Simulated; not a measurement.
# I: the effect of functional

The system is I.

```
CELL_PARAMETERS angstrom
3.70633 -2.44199 0.00000
3.70633 2.44199 0.00000
0.00000 0.00000 9.98552
ATOMIC_POSITIONS crystal
I 0.64930 0.35070 0.38440
I 0.14930 0.85070 0.11560
I 0.35070 0.64930 0.61560
I 0.85070 0.14930 0.88440
```

The cell isn't the ideal one: volume scaled by 1.06.

Alike in all runs:

- Program: an electronic-structure code
- Task: single point
- Potentials or basis: all-electron LAPW, scalar-relativistic
- Basis error allowed: 0.002 eV/atom
- k mesh: 7 × 7 × 3
- Occupations: fermi-dirac, width 0.05 eV
- Spin: no spin polarisation

| functional | cutoff | gap on the mesh (eV) | pressure (GPa) | largest force (eV/Å) |
| --- | --- | --- | --- | --- |
| LDA | 240 eV (chosen from the basis error) | 1.12 | -2.1 | 0.28 |
| PBEsol | 240 eV (chosen from the basis error) | ? | ? | ? |
| r2SCAN | 239 eV (chosen from the basis error) | 1.46 | -0.2 | 0.17 |

Task: What does the run with functional PBEsol give?

Result: gap on the mesh 1.17 eV; pressure -1.2 GPa; largest force 0.30 eV/Å.

Caveats: spin-orbit coupling is left out, which moves the levels of the heavy elements; an odd mesh through Γ misses points on the zone boundary, where band edges often lie.

Runs at the PBE level aren't shown here.

Wall-clock times with 4 atoms in the input: LDA single point, 23 s on 2 threads of Arm Neoverse V2; r2SCAN single point, 27 s on 2 threads of Arm Neoverse V2; PBEsol single point, 33 s on 2 threads of Arm Neoverse V1. Each time covers all that its run computed. The hosts were shared, and the program was a development build.
